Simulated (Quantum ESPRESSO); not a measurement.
The system is CaH2O2 (Portlandite).

```
Ca O H
1.0
     3.58900    0.00000    0.00000
    -1.79450    3.10817    0.00000
     0.00000    0.00000    4.91100
Ca O H
1 2 2
Direct
  0.00000 0.00000 0.00000
  0.66667 0.33333 0.23410
  0.33333 0.66667 0.76590
  0.66667 0.33333 0.42850
  0.33333 0.66667 0.57150
```

Base run:

| Item | Value |
| --- | --- |
| Program | Quantum ESPRESSO 7.5 |
| Functional | WC |
| Potentials or basis | GBRV 1.5 PBE |
| Cutoff | 612 eV |
| Density cutoff | 4898 eV |
| k mesh | 6 × 6 × 4, shifted |
| Occupations | fermi-dirac, width 0.05 eV |
| Spin | no spin polarisation |

Its results: pressure 1.5 GPa; largest force 1.710 eV/Å; electronic dielectric tensor (diagonal) 2.78, 2.78, 2.54.

Problem. The run is repeated on the same cell with these changes: functional from WC to BLYP. What comes out?

Solution. Pressure 5.7 GPa; largest force 1.449 eV/Å; electronic dielectric tensor (diagonal) 2.68, 2.68, 2.49.

BLYP binds less tightly than WC, so the same cell stands under more pressure.

Caveats: the potentials were made for another functional, which shifts forces and pressure; the cell is more than 3 GPa from zero pressure, which shifts response properties (some runs).

Run times: of two timed runs behind this (inputs of 5 atoms), the shorter needed 5.9 min of wall time and the longer 6.1 min, on one thread of Intel Xeon at 2.5 GHz (Skylake/Cascade Lake). The hosts were shared with other jobs.
